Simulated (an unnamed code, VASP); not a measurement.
**Al64CN63 (C_N) in two plane-wave programs**

Aim: how closely do two programs agree when they are given the same cell, functional and k mesh? Of the first pair: The cell is taken from a series of runs on this material, whose earlier steps may have relaxed, scaled, displaced or heated it; both programs get it as it stands.

Calculated with the unnamed code; plane waves, with VASP 6.6.1 beside it; PBEsol.

## Step 1: Set-up

The cell holds 128 atoms: 64 Al, 63 N and 1 C. Cell: a = 14.686 Å, b = 14.686 Å, c = 11.753 Å, α = 125.1°, β = 125.1°, γ = 94.5°. It derives from AlN (AlN (P6_3mc)). Nearest the centre at fractional (0.554, 0.637, 0.750): C128 at 0.04 Å, Al27 at 1.87 Å, Al61 at 1.90 Å, Al31 at 1.90 Å, Al54 at 1.90 Å, Al58 at 3.01 Å, N80 at 3.10 Å, N117 at 3.10 Å. The cell carries charge −1.

## Step 2: VASP: single point, PBEsol, pair 1

A single point takes one fixed geometry, so differences don't come from the geometry; what else differs is listed under the comparison.

Lines of VASP's logs that name or quote its potential files are left out.

Input file INCAR:

```
SYSTEM = Al64CN63
PREC = Accurate
ENCUT = 520
EDIFF = 1E-06
NELM = 120
ISMEAR = 0
SIGMA = 0.01
LREAL = Auto
ALGO = Normal
GGA = PS
NELECT = 512
NBANDS = 352
LORBIT = 11
LWAVE = .FALSE.
LCHARG = .FALSE.
ISIF = 2
LASPH = .TRUE.
GGA_COMPAT = .FALSE.
EFERMI = MIDGAP
NCORE = 4
```

Input file POSCAR:

```
Al64CN63
1.0
   -9.3408221251      5.3929260535      9.9673535922
    9.3408221251     -5.3929260535      9.9673535922
    3.1136073087      5.3929261684     -9.9673535922
Al N C
64 63 1
Direct
    0.2082750000      0.0422250000      0.0007300000
    0.2086750000      0.2929800000      0.2516250000
[... 3 atom lines left out ...]
    0.1658200000      0.3329550000      0.9991850000
[... 1 atom line left out ...]
    0.4168700000      0.3345700000      0.2525050000
[... 3 atom lines left out ...]
    0.4593800000      0.2935200000      0.5021350000
[... 1 atom line left out ...]
    0.1663550000      0.3333150000      0.5004250000
[... 1 atom line left out ...]
    0.4162050000      0.3330450000      0.7503900000
[... 2 atom lines left out ...]
    0.4578700000      0.5415800000      0.2495200000
    0.4593100000      0.7918850000      0.0003750000
[... 2 atom lines left out ...]
    0.4163200000      0.5832800000      0.0003550000
[... 1 atom line left out ...]
    0.2093250000      0.5419000000      0.5004050000
[... 1 atom line left out ...]
    0.4596150000      0.5432050000      0.7503900000
    0.4579850000      0.7919700000      0.4995800000
[... 2 atom lines left out ...]
    0.4165000000      0.5836350000      0.4994800000
    0.4172600000      0.8327300000      0.7503900000
    0.7087950000      0.0427800000      0.0012000000
[... 1 atom line left out ...]
    0.9587400000      0.0424500000      0.2512600000
[... 10 atom lines left out ...]
    0.6670750000      0.3334550000      0.5001400000
[... 2 atom lines left out ...]
    0.7076350000      0.5417750000      0.9986450000
    0.7074400000      0.7917450000      0.2491550000
[... 1 atom line left out ...]
    0.9591250000      0.7922950000      0.0007700000
[... 1 atom line left out ...]
    0.6674100000      0.8345450000      0.0013000000
    0.9173250000      0.5837050000      0.0006400000
    0.9147550000      0.8324550000      0.2482750000
    0.7087450000      0.5419150000      0.5000100000
    0.7047450000      0.7884450000      0.7503900000
[... 2 atom lines left out ...]
    0.6675000000      0.5839500000      0.7503900000
[... 6 atom lines left out ...]
    0.3006400000      0.3850800000      0.2451200000
[... 2 atom lines left out ...]
    0.2626800000      0.1795400000      0.2510800000
[... 8 atom lines left out ...]
    0.2595550000      0.4270950000      0.4988000000
[... 5 atom lines left out ...]
    0.0118450000      0.9286600000      0.2501150000
[... 4 atom lines left out ...]
    0.3010400000      0.6370950000      0.4969850000
[... 3 atom lines left out ...]
    0.2624800000      0.6790600000      0.7503900000
[... 6 atom lines left out ...]
    0.5121200000      0.4289350000      0.2506650000
[... 3 atom lines left out ...]
    0.5545900000      0.3854150000      0.4988850000
[... 3 atom lines left out ...]
    0.5111800000      0.4267600000      0.7503900000
[... 3 atom lines left out ...]
    0.5544450000      0.8905000000      0.0037950000
    0.8060950000      0.6369200000      0.0018950000
    0.8059100000      0.8903500000      0.2556600000
    0.5111450000      0.6786850000      0.0019800000
[... 1 atom line left out ...]
    0.7619900000      0.6788500000      0.2497000000
    0.7652350000      0.9337650000      0.0052250000
[... 3 atom lines left out ...]
    0.5104000000      0.6789300000      0.4955550000
    0.5123600000      0.9291300000      0.7503900000
    0.7655750000      0.6790850000      0.7503900000
[... 1 atom line left out ...]
    0.5554200000      0.6390800000      0.7503900000
```

Input file KPOINTS:

```
Automatic mesh
0
Gamma
1 1 1
0 0 0
```

The projector-augmented-wave data sets are Al, N and C (PBE family, release 64).

Run with:

```sh
mpirun -np 16 vasp_gam
```

Numbers of over 12 decimals in the logs are rounded to 6 here.

What it wrote:

```text
[banner, memory and clock lines left out]
running   16 mpi-ranks, on    1 nodes
[...]
|                                                                             |
|               ----> ADVICE to this user running VASP <----                  |
|                                                                             |
|     You enforced a specific xc type in the INCAR file but a different       |
|     [... a line on the potential file left out ...]
|     I HOPE YOU KNOW WHAT YOU ARE DOING!                                     |
|                                                                             |

 LDA part: xc-table for (Slater+PW92), standard interpolation
 POSCAR, INCAR and KPOINTS ok, starting setup
[...]
entering main loop
       N       E                     dE             d eps       ncg     rms          rms(c)
DAV:   1     0.357062088840E+04    0.35706E+04   -0.27168E+05   704   0.140E+03
DAV:   2    -0.734195069774E+03   -0.43048E+04   -0.40450E+04   920   0.314E+02
DAV:   3    -0.112685629793E+04   -0.39266E+03   -0.38899E+03   840   0.983E+01
DAV:   4    -0.113499125164E+04   -0.81350E+01   -0.81006E+01   840   0.154E+01
DAV:   5    -0.113512947892E+04   -0.13823E+00   -0.13804E+00   832   0.201E+00BRMIX: very serious problems
 the old and the new charge density differ
 old charge density:   511.00000 new  512.00000
    0.665E+01
DAV:   6    -0.992321940580E+03    0.14281E+03   -0.56592E+02   824   0.326E+01    0.241E+01
DAV:   7    -0.991270954255E+03    0.10510E+01   -0.18705E+01   784   0.624E+00    0.162E+01
DAV:   8    -0.990174932426E+03    0.10960E+01   -0.17293E+00   824   0.273E+00    0.204E+00
DAV:   9    -0.990091154946E+03    0.83777E-01   -0.34604E-01   840   0.829E-01    0.123E+00
[...]
DAV:  14    -0.990095886506E+03    0.12741E-04   -0.43593E-05   848   0.122E-02    0.216E-02
DAV:  15    -0.990095886117E+03    0.38912E-06   -0.19094E-05   864   0.888E-03    0.664E-03
DAV:  16    -0.990095886231E+03   -0.11455E-06   -0.37593E-06   720   0.369E-03
   1 F= -.99009589E+03 E0= -.99009589E+03  d E =0.000000E+00
```

From OUTCAR (step 2):

```text
  FREE ENERGIE OF THE ION-ELECTRON SYSTEM (eV)
  ---------------------------------------------------
  free  energy   TOTEN  =      -990.0958862314 eV

  energy  without entropy=     -990.0958862314  energy(sigma->0) =     -990.09588623
```

The cell is charged against a uniform background. The PAW data sets were made with PBE, which is usual practice but a small mismatch for other functionals.

## Step 3: unnamed code: single point, PBEsol, pair 1

The unnamed code runs on its PAW soft_1 files.

The same cell, functional and mesh now go to the unnamed code.

Input file input.yaml:

```yaml
crystal:
  checkpoint: "../qm1.relax.run"
  host: checkpoint
total_charge: -1
basis:
  ecutwfc: 420
  xc_grid: 2
hamiltonian:
  xc: pbesol
  pseudopotentials: { kind: paw, paw: { folder: soft_1 }, xc_functional: pbe }
kpoints:
  mp_grid: { grid: [1, 1, 1] }
scf:
  occupations: { method: fixed }
  max_iter: 60
output:
  forces: true
  charged_corrections:
    epsilon: [4.5, 4.5, 4.73]
    static_epsilon: [8.2, 8.2, 9.74]
    defect_position: [0.553575, 0.636908, 0.75]
  eigenvalues: true
  eigenstates: { localisation: true }
checkpoint:
  read: "../qm1.relax.run"
  write: "../qm1.a0.run"
  compress: false
  write_wavefunctions: false
  write_every: 100000
```

Run with:

```sh
dft run input.yaml --threads 32 --pin off --max-ram 84787MiB --backend cuda --events-out ev --progress --plain --runs-dir out --max-vram 78GiB
```

What it wrote:

```text
crystal.checkpoint: the structure is that of <dir>, a `relax` run, at its step 9: its result, under pbesol at a charge of -1 e; 128 atoms read, 0 with a starting moment; crystal.structure_sha256 for this input is
Engine: dft, aarch64-unknown-linux-gnu
Pseudopotentials: kind: paw
Pseudopotential: Al, paw, valence charge 3, recommended cutoff 420 eV (normal), soft_1/Al.paw
Pseudopotential: N, paw, valence charge 5, recommended cutoff 420 eV (normal), soft_1/N.paw
Pseudopotential: C, paw, valence charge 4, recommended cutoff 420 eV (normal), soft_1/C.paw
Functional definition: PBEsol
  exchange = pbesol_x
  correlation = pbesol_c
device memory: the entry about to start is reckoned to put 4.3 GiB on a device that reports 181.8 GiB free (of which the cap on the GPU budget leaves the run 78.0 GiB)
GPU FFT provider: cuFFT
GPU libraries: cuBLAS 13.8.1, cuFFT 12.4.0, cuSOLVER 12.3.2
GPU matrix products: emulated (plane waves: as basis.precision tells), large ones in fixed point in workspaces of 1.00 GiB
Crystal: 128 atoms, lattice volume = 1338.931 Å³
Basis set: ecut = 420 eV, 26161 PW (Γ), exchange–correlation on 200×200×160 points (8 copies of the dense FFT grid, shifted against one another)
Bands: 384, of which v1, the nominal top of the filled ones, is band 256 counted from 1 (255 counted from 0)
Symmetry: 1 space group operations
Space group: P1 (ITA 1), of the structure as read, at distance tolerance 1.1e-4 Å
k-points: 1
Non-local potential: Al, projectors of the file, l = 0: 2, l = 1: 2, l = 2: 1
Non-local potential: N, projectors of the file, l = 0: 2, l = 1: 2, l = 2: 1
Non-local potential: C, projectors of the file, l = 0: 2, l = 1: 2, l = 2: 1
PAW form: soft (Blöchl's): semilocal exchange-correlation on the pseudo side does not see the compensation charge
PAW frozen core: Al, regenerated for the run's functional, and the local potential with it (the file was generated under x = pbe(κ = 0.804, μ = 0.219515), c = pbe(β = 0.066725))
PAW frozen core: N, regenerated for the run's functional, and the local potential with it (the file was generated under x = pbe(κ = 0.804, μ = 0.219515), c = pbe(β = 0.066725))
PAW frozen core: C, regenerated for the run's functional, and the local potential with it (the file was generated under x = pbe(κ = 0.804, μ = 0.219515), c = pbe(β = 0.066725))
PAW one-centre angular grid: Al, 110 points (default); XC on 64 Gauss nodes
PAW one-centre angular grid: N, 110 points (default); XC on 64 Gauss nodes
PAW one-centre angular grid: C, 110 points (default); XC on 64 Gauss nodes
Initial density: read from a saved state, or passed on in memory by an earlier SCF of this step, an earlier step, the calling program or the single point that the run made first
Initial wavefunctions: pseudopotential atomic-orbital guess — the wavefunctions supplied were not used: wavefunction packing (Γ-real/complex/spinor) differs
GPU buffer pool allocated for 800000 grid points (all kernels)
GPU transforms: local potential and band sums: pruned to the plane-wave sphere, on 100×100×80
Functional: x = pbesol(κ = 0.804, μ = 0.123457), c = pbesol(β = 0.046)
iter 1 solved again at ethr=5.33e-6 eV; its pass at ethr=3.10e-3 eV (dr2=2.73e-2 eV) is discarded
SCF iter   1: F=—  HF=-57835.913230 eV  |Δ(HF+E_count)|=         —  Δρ=1.36e-3  dr2=2.21e-2  Hψ=2046
preconditioner: auto → Resta (q_TF=auto, 2.324 Å⁻¹)  ε∞=4.1  [insulator: Δε(μ)=3.375 eV  Ē_g=13.011 eV  n_scr=288 (ndim 8)  ℏωp=23.0 eV  f_vac=0.000  ε∞_Penn≈4.1]
SCF iter   2: F=—  HF=-57835.906930 eV  |Δ(HF+E_count)|=   6.30e-3  Δρ=5.37e-4  dr2=1.92e-3  Hψ=518
SCF iter   3: F=—  HF=-57835.906189 eV  |Δ(HF+E_count)|=   7.41e-4  Δρ=2.39e-4  dr2=4.52e-4  Hψ=265
SCF iter   4: F=—  HF=-57835.907236 eV  |Δ(HF+E_count)|=   1.05e-3  Δρ=2.89e-5  dr2=1.05e-5  Hψ=265
SCF iter   5: F=—  HF=-57835.906806 eV  |Δ(HF+E_count)|=   4.31e-4  Δρ=1.40e-5  dr2=2.60e-6  Hψ=507
SCF iter   6: F=-57835.906805 eV  HF=-57835.906805 eV  |Δ(HF+E_count)|=   3.52e-7  Δρ=2.71e-6  dr2=9.16e-8  Hψ=2982
SCF 1 converged in 6 iterations: F = -57835.906805 eV  dr2 = 9.16e-8
  greatest PAW one-centre occupation: 0.787 electrons in one spin orbital (limit 2), on the N atom at site 124 (counted from 0), in its partial waves of l = 0
SCF converged after 6 iterations
Free energy (F): -57835.906805 eV
Harris-Foulkes:  -57835.906805 eV  (|F-HF|=4.41e-8)
Internal energy: -57835.906805 eV  (E = F + TS)
E sigma→0 (E₀):  -57835.906805 eV
Fermi energy:    7.800973 eV
--- Per-component energies (eV) ---
  E_band       = 930.410573
  E_kinetic    = 9966.081731
  E_local      = -13317.653286  (includes V_loc(G=0)·N_el)
  E_nonlocal   = 2860.216529
  E_hartree    = 4884.416029
  E_xc         = -6270.586030
  E_vxc        = -6813.621432  (∫ρ·V_xc dr)
  E_paw        = -37118.665830  (= ΣΔE_a)
  E_vpaw       = -1533.495404  (= ΣTr[D̂ρ^β])
  E_aug_tail   = 0.053116  (compensation charges beyond the density's cutoff)
  E_ewald      = -18842.785290
  E_core_change = 3.016226  (= ΣΔE_core)
  E_smearing   = -0.000000  (= −TS)
  E_closure    = 0.000000  (closes the sum)
  E_deformation_potential = -17.153889  (in the stress; not in F)
  Σ components = -57835.906805   (vs F -57835.906805, Δ=0.00e0)
--- Forces (eV/Å), atoms counted from 1 ---
  atom   1  Al    -0.01503327     0.01045908    -0.01973443
  atom   2  Al    -0.01613423     0.01352498    -0.01640148
  atom   3  Al    -0.01768249     0.01188656    -0.02317326
  atom   4  Al    -0.01626635     0.01003625    -0.01647815
  atom   5  Al     0.01863547    -0.01180130    -0.01812057
  atom   6  Al     0.01504078    -0.00853106    -0.01762467
  [... 122 more lines of this table ...]
  max |Σ_I F_I| component: 6.17e-5 eV/Å
--- Charged-cell corrections in eV (Makov–Payne, q = -1.000 e, ε = [4.500, 4.500, 4.730] of the electrons, [8.200, 8.200, 9.740] with the ions) ---
  F (periodic)     = -57835.906805  (uncorrected; the corrections below are reported, never added to it)
  E_corr1          = +0.411408  (monopole, q²α_M/2ε̄L, of the cell on which ε is isotropic)
  F Makov-Payne    = n/a  (the rows are of the electrons' constant alone; dft place-levels tells what screens the charge)
  no potential alignment in this run, which stands beside a crystal: run the host's input off dft write-host-input, and read the two finished runs by dft place-levels (neither reads a slab, a wire or a sheet, whose cell leaves a vacuum)
--- Band table (eV) ---
  k-point 0: bands = ["-8.1257", "-7.3843", "-7.3708", "-7.2498", "-7.2443", "-7.2179", "-7.2139", "-7.1881", "-7.1721", "-7.1718", "-7.1296", "-7.1008", "-6.9426", "-6.6055", "-6.5906", "-6.5850", "-
```

Run time: 2.1 s. Hardware: 1 × NVIDIA GB200 (shared by up to 2 runs) with 32 threads of Arm Neoverse V2, shared host; peak memory 1.4 GiB.

In the SCF lines HF is the Harris–Foulkes energy and dr2 the Hartree energy of the density residual, in eV; the loop may stop once dr2 is under the threshold and the program's other checks hold. Hψ counts applications of the Hamiltonian.

## Step 4: Comparison

Known differences besides the potentials themselves: fixed occupations in the unnamed code, narrow Gaussian smearing in VASP; the cutoff is 420 eV in the unnamed code and 520 eV in VASP (PREC = Accurate, projectors in real space); the unnamed code makes its cores anew for this functional, VASP keeps those of its PBE data sets. Total energies have different zeros and are not compared.

Compared:

| quantity | unnamed code | VASP | difference |
| --- | --- | --- | --- |
| gap on the k mesh (eV) | 3.362 | 3.374 | -0.012 |

Forces on 10 of the 128 atoms, those with the largest forces and the largest differences (eV/Å; atoms numbered as in POSCAR):

| atom | unnamed code x, y, z | VASP x, y, z |
| --- | --- | --- |
| Al31 | 0.024, 0.006, -0.024 | 0.023, -0.007, -0.021 |
| Al54 | 0.007, -0.025, -0.024 | 0.018, -0.016, -0.021 |
| Al61 | 0.032, -0.019, -0.028 | 0.024, -0.014, -0.022 |
| N70 | 0.039, -0.023, 0.021 | 0.040, -0.022, 0.025 |
| N106 | -0.049, 0.032, 0.022 | -0.046, 0.034, 0.023 |
| N115 | -0.052, 0.027, 0.022 | -0.052, 0.023, 0.023 |
| N118 | 0.039, -0.023, 0.021 | 0.039, -0.024, 0.025 |
| N120 | 0.046, -0.018, 0.023 | 0.045, -0.019, 0.019 |
| N124 | 0.039, -0.030, 0.023 | 0.039, -0.030, 0.019 |
| C128 | -0.038, 0.022, 0.036 | -0.036, 0.021, 0.034 |

The forces differ by 2.0 meV/Å r.m.s., which is 8.9 % of the r.m.s. force of 0.022 eV/Å (both taken over all components). A gap on the mesh is an upper bound, since the band edges may lie between its points. The cell carries a charge of -1 e against a uniform background, so its pressure also hangs on how the neutralising background is counted, and in a defect's cell a gap may be the spacing between its levels.

## Step 5: unnamed code: relaxation, PBEsol

The two programs are compared at the cell with which this relaxation starts, whose forces are those of its first step.

The structure compared here is the start of the unnamed-code relaxation; VASP solves that cell, so the two are compared at the walk's first step.

Input file input.yaml:

```yaml
crystal:
  lattice:
    - [-4.67041106, 2.69646303, 4.9836768]
    - [4.67041106, -2.69646303, 4.9836768]
    - [1.55680365, 2.69646308, -4.9836768]
  atoms:
    - { symbol: Al, position: [0.416184, 0.08285, 0.0] }
    - { symbol: Al, position: [0.416184, 0.58285, 0.5] }
    - { symbol: Al, position: [0.916184, 0.08285, 0.5] }
    - { symbol: Al, position: [0.916184, 0.58285, 0.0] }
    - { symbol: Al, position: [0.33285, 0.166184, 0.5] }
    - { symbol: Al, position: [0.33285, 0.666184, 0.0] }
    - { symbol: Al, position: [0.83285, 0.166184, 0.0] }
    - { symbol: Al, position: [0.83285, 0.666184, 0.5] }
    - { symbol: "N", position: [0.10715, 0.273816, 0.5] }
    - { symbol: "N", position: [0.10715, 0.773816, 0.0] }
    - { symbol: "N", position: [0.60715, 0.273816, 0.0] }
    - { symbol: "N", position: [0.60715, 0.773816, 0.5] }
    - { symbol: "N", position: [0.023816, 0.35715, 0.0] }
    - { symbol: "N", position: [0.023816, 0.85715, 0.5] }
    - { symbol: "N", position: [0.523816, 0.35715, 0.5] }
    - { symbol: "N", position: [0.523816, 0.85715, 0.0] }
  supercell: [2, 2, 2]
  defects: [{ substitution: { at: 120, symbol: C } }]
total_charge: -1
basis:
  ecutwfc: 420
  xc_grid: 2
hamiltonian:
  xc: pbesol
  pseudopotentials: { kind: paw, paw: { folder: soft_1 }, xc_functional: pbe }
kpoints:
  mp_grid: { grid: [1, 1, 1], shift: [0.25, 0.25, 0.25] }
scf:
  occupations: { method: fixed }
  max_iter: 60
output:
  forces: true
  charged_corrections:
    epsilon: [4.5, 4.5, 4.73]
    static_epsilon: [8.2, 8.2, 9.74]
    defect_position: [0.553575, 0.636908, 0.75]
relax:
  f_tol: 0.015
  max_steps: 60
  random_displacement: { amplitude: 0.04, seed: 40 }
checkpoint:
  write: "../qm1.relax.run"
  compress: false
  write_wavefunctions: true
  write_every: 100000
```

What it wrote:

```text
[...]
Crystal: 128 atoms, lattice volume = 1338.931 Å³
Basis set: ecut = 420 eV, 26161 PW (Γ), exchange–correlation on 200×200×160 points (8 copies of the dense FFT grid, shifted against one another)
Bands: 384, of which v1, the nominal top of the filled ones, is band 256 counted from 1 (255 counted from 0)
Symmetry: 1 space group operations
k-points: 1
[...]
F+E_penalty+E_count = -57837.34863206 eV   max|allowed force component| = 3.547e-3 eV/Å
  atoms:
    - { symbol: Al, position: [0.208267, 0.042222, 0.000723954] }
    - { symbol: Al, position: [0.208677, 0.292983, 0.251629] }
    - { symbol: Al, position: [0.458711, 0.042286, 0.250779] }
    - { symbol: Al, position: [0.458023, 0.291765, 0.000835767] }
    - { symbol: Al, position: [0.167328, 0.084323, 0.251315] }
    - { symbol: Al, position: [0.165824, 0.332956, -0.000809148] }
  [... 122 more lines of this table ...]
[key lines of the parts left out:]
SCF converged after 5 iterations
Free energy (F): -57837.348632 eV
Fermi energy:    7.758232 eV
```

Elapsed: 11 s, on 1 × NVIDIA GB200 (shared by up to 2 runs) with 32 threads of Arm Neoverse V2, shared host; peak memory 1.7 GiB.

[end of part 1 of 2]

[Lines on the potential files, build, host, timing and source positions are cut from VASP's logs without a mark.]

[Logs are printed without paths, hosts, clocks, repeated set-up lines and the standing remarks that a program may print on its own settings, such as how far it seeks lower states.]

[Hosts, paths, dates, database ids (printed as entryN), source tags and the programs' standing remarks are cut or masked in the printed files.]

[VASP runs that did not converge can be left out without a line of their own.]
